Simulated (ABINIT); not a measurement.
The system is AlPt.

```
Pt Al
1.0
     3.09155    0.00000    0.00000
     0.00000    3.09155    0.00000
     0.00000    0.00000    3.09155
Pt Al
1 1
Direct
  0.50000 0.50000 0.50000
  0.00000 0.00000 0.00000
```

Measurements of this composition are mostly on another form, of space group No. 198.

- Program: ABINIT 10.8.3 (patched build)
- Task: single point
- Functional: PBE
- Potentials or basis: JTH PAW PBE v2.0
- Cutoff: 435 eV
- k mesh: 9 × 9 × 9
- Occupations: fermi-dirac, width 0.05 eV
- Spin: no spin polarisation

On this cell: pressure -0.5 GPa; largest force zero by symmetry; band gap on the k mesh none (metal or under the smearing width).

The same run follows on a disturbed copy (atoms moved at random, drawn with an rms of 0.05 Å):

```xyz
2
Lattice="3.0915 0.0000 0.0000 0.0000 3.0915 0.0000 0.0000 0.0000 3.0915" Properties=species:S:1:pos:R:3 pbc="T T T"
Pt    1.5652    1.6067    1.5169
Al   -0.0030   -0.0163    0.0119
```

Task: What does the disturbed cell give?

Result: The energy (extrapolated to zero smearing) moves by +8.0 meV/atom; pressure 0.1 GPa; largest force 0.356 eV/Å; band gap on the k mesh none (metal or under the smearing width).

Forces in eV/Å, atoms in the order of the input:
```
Pt  -0.091 -0.302  0.165
Al   0.091  0.302 -0.165
```

Stress tensor (GPa, compression positive):
```
 0.17  0.23 -0.13
 0.23 -0.10 -0.41
-0.13 -0.41  0.10
```

Of two timed runs behind this (PBE single point; inputs of 2 atoms), the shorter took 13 s of wall time and the longer 87 s, on one thread of Arm Neoverse V1. Launch command: `abinit run.abi > log 2>&1`. The hosts were shared with other jobs.
